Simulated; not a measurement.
MgAu: pressure against volume

MgAu, Pm-3m, a = 3.272 Å. The structure is a COD entry; whether it is the stable form wasn't checked. The program: r2SCAN, PAW, 500 eV, Γ-centred 14×14×14 mesh on 2 atoms, Gaussian smearing 0.10 eV; no spin polarisation. Symmetry fixes shape and atoms, so the cell is only scaled; pressure is positive in compression.

| V (Å³/atom) | P (GPa) |
| --- | --- |
| 15.407 | ? |
| 15.932 | 10.90 |
| 16.457 | 6.61 |
| 16.982 | 3.01 |
| 17.508 | -0.02 |
| 18.033 | -2.56 |
| 18.558 | -4.68 |
| 19.258 | -6.99 |

Take V0 = 17.508 Å³/atom, count pressures from its P0 = -0.02 GPa, fit the third-order Birch–Murnaghan form to the other rows, and predict the missing pressure.

With the Eulerian strain f = ½[(V0/V)^(2/3) − 1] and y = (P − P0)/[3f(1 + 2f)^(5/2)], the form is the line y = B0 + 1.5 B0 (B0′ − 4) f. Rows (f, y): 0.03245, 95.9; 0.02107, 94.6; 0.01027, 93.5; -0.00975, 91.2; -0.01904, 89.9; -0.03077, 88.5. Means f = 0.0007050, y = 92.267; Σ(Δf)² = 0.003004, ΣΔfΔy = 0.3511; the slope is their ratio. y = 92.18 + 116.9 f GPa, so B0 = 92.2 GPa and B0′ = 4 + 2 × (116.9)/(3 × 92.18) = 4.85. At V = 15.407, f = 0.04448, y = 97.38 and P = 16.06 GPa. The run gave 16.03 GPa, so the fit is 0.03 GPa too high, a small miss on the scale of the series.

Spin–orbit coupling is left out, which can shift energies with elements as heavy as these.

Wall times with 2 atoms in the input, where recorded: r2SCAN single point (7 runs), 8.7 to 12 s each; r2SCAN cell relaxation, 36 s. They ran on one thread of Arm Neoverse V1. Launch command: `dft run input.yaml --threads 1 --pin off --max-ram 2560MiB --backend cpu --events-out ev --progress --plain --runs-dir out`. Each time covers all that its run computed. The hosts were shared, and the program was a development build.
